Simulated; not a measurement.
Field gradients against strain in SrGaSnH

```xyz
4
Lattice="4.4829 0.0000 0.0000 -2.2415 3.8823 0.0000 0.0000 0.0000 5.1912" Properties=species:S:1:pos:R:3 pbc="T T T"
Sr    0.0000    0.0000    0.0000
Ga    2.2415    1.2941    3.1178
Sn    0.0000    2.5882    2.3469
H     2.2415    1.2941    4.8621
```

Atoms are numbered in the order listed.

The geometry is COD entry 4124022, unchecked; take it as a test cell.

Computed with DFT, LDA, all-electron PAW with datasets made for the crystal, scalar-relativistic.

Sampling and basis: a Γ-centred 7×7×5 k mesh, Fermi–Dirac smearing of 0.03 eV, cutoff 360 eV (chosen by the program for this cell), no spin polarisation.

The strain is applied along the Cartesian axes of the cell as listed (γ is the engineering shear, twice εxy = εyz = εzx). Fractional coordinates are held (clamped ions).

The columns are Cartesian components of the electric field gradient at the nuclei, in 10²¹ V/m².

No spin–orbit coupling: at heavy atoms the gradients can be off by tens of per cent for that reason.

Only quantities that a quadratic follows smoothly over the whole series are listed; rougher ones are left out.

| γ | Vxy at Ga2 | Vxy at Sn3 |
| --- | --- | --- |
| -0.0200 | -0.28 | -0.59 |
| 0.0000 | 0.00 | 0.00 |
| 0.0100 | 0.14 | 0.29 |
| 0.0200 | 0.29 | 0.57 |

Q: Fit the series and give the gradient–strain slopes.

A: Least-squares fits y = p0 + p1 x + p2 x² to the rows give Vxy at Ga2: p1 = 14.2, p2 = 16; Vxy at Sn3: p1 = 29, p2 = -27. The slopes p1 are in 10²¹ V/m² per unit strain, for clamped ions.

Q: One run, at γ = -0.0100, is withheld. Predict its row.

A: The fits give -0.14, -0.29; the run gave -0.14, -0.30.

Time and hardware: 5 timed runs behind this (inputs of 4 atoms) took 30 to 65 s of wall time each (median 53 s), on one thread of Intel Xeon 6975P-C (Granite Rapids). Launch command: `dft run input.yaml --threads 1 --pin off --max-ram 4096MiB --backend cpu --events-out ev --progress --plain --runs-dir out`. The hosts were shared with other jobs. The program was a development build.
